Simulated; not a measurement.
## YAs: levels along high-symmetry lines

```xyz
2
Lattice="0.0000 2.8930 2.8930 2.8930 0.0000 2.8930 2.8930 2.8930 0.0000" Properties=species:S:1:pos:R:3 pbc="T T T"
Y     0.0000    0.0000    0.0000
As    2.8930    2.8930    2.8930
```

Atom numbers follow the list: Y1, As2.

The conventional cell has a = 5.786 Å, b = 5.786 Å, c = 5.786 Å, α = 90.00°, β = 90.00°, γ = 90.00°. Y (atom 1) is surrounded by 6 As at 2.89 Å. Around As (atom 2) lie 6 Y at 2.89 Å.

The cell is COD entry 9008767, as deposited and not checked against the literature; nothing was relaxed.

Computed with DFT, PBE, all-electron LAPW, scalar-relativistic.

Sampling and basis: a Γ-centred 12×12×12 k mesh, Fermi–Dirac smearing of 0.05 eV, basis error target 0.25 meV/atom, no spin polarisation.

Points in fractions of the reciprocal vectors of this cell: Γ (0, 0, 0), X (0.5, 0, 0.5), U (0.625, 0.25, 0.625), K (0.375, 0.375, 0.75), L (0.5, 0.5, 0.5), W (0.5, 0.25, 0.75). The path joins them by straight lines in the order Γ–X–U–K–Γ–L–W–X; legs that retrace an earlier one aren't tabulated. Energies are in eV from the Fermi level.

(1) Is there a gap?

(2) List the levels between -5 and 2 eV at the symmetry points.

Answers

(1) none: bands cross the Fermi level, a metal.

(2) 
Γ: 0.47 (×3), 1.37 (×3)
X: -2.82, -0.76 (×2), -0.48
U: -2.74, -2.66, -1.48, 1.32
K: -2.74, -2.66, -1.48, 1.32
L: -4.37, -2.05 (×2)
W: -2.43 (×2), -2.35

Run time: the run behind this (2 atoms in its input) took 32 s of wall time on one thread (processor not recorded). Launch command: `dft run input.yaml --threads 1 --pin off --max-ram 2048MiB --backend cpu --events-out ev --progress --plain --runs-dir out`. The program was a development build.
